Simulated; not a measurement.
## RbBiF₄ — 209Bi nuclear quadrupole resonance

Cell: a Materials Project structure (computed, not necessarily an observed phase).

Space group Fd-3m:1 (No. 227); a = 12.0719 Å.

| site | Wyckoff | site symmetry | x | y | z |
| --- | --- | --- | --- | --- | --- |
| Rb | 16c | .-3m | 0.3750 | 0.3750 | 0.1250 |
| Bi | 16d | .-3m | 0.1250 | 0.3750 | 0.8750 |
| F9 | 48f | 2.mm | 0.2500 | 0.2500 | 0.9626 |
| F16 | 8a | -43m | 0.7500 | 0.7500 | 0.2500 |
| F21 | 8b | -43m | 0.2500 | 0.2500 | 0.7500 |

One atom of each set is listed; the run and its k-mesh use a cell of 24 atoms with edges of 8.54, 8.54, 8.54 Å.

The numbers come from a DFT calculation (PBE, plane waves and PAW, scalar-relativistic, 420 eV cutoff, Γ-centred 4×4×4 k-points, Fermi–Dirac smearing 0.02 eV).

209Bi: I = 9/2, Q = -516.0 mb (year-2017 value). Static lattice, zero field.

Task: The simulated lines lie at 1.21, 2.42, 3.63, 4.84 MHz. What are |C_Q|, η and |V_zz| at Bi?

Result: For I = 9/2 and η = 0 the lines are |C_Q|/24 times 1, 2, 3 and 4; η shifts the lowest up most. Here |C_Q| = 29.0 MHz, η = 0.00 and |V_zz| = 2.33 × 10²¹ V/m². The calculation gives V_zz positive; the lines don't show the sign. The site has 8 F at 2.38–2.61 Å.

An axis of threefold or higher order runs through Bi, so V_zz lies along it and η is zero.

Spin–orbit coupling is left out, which by the program's warning shifts gradients at and beside heavy atoms such as Bi by some per cent, and by up to a factor of two. Newer work puts Q(²⁰⁹Bi) near −420 mb, which would lower these couplings by about a fifth.

Time and hardware: the run behind this (24 atoms in its input) took 52 s of wall time on one thread of Arm Neoverse V1, with a peak memory of 0.92 GiB. The command was `dft run input.yaml --threads 1 --pin off --max-ram 3072MiB --backend cpu --events-out ev --progress --plain --runs-dir out`. The host was shared, and the program was a development build.
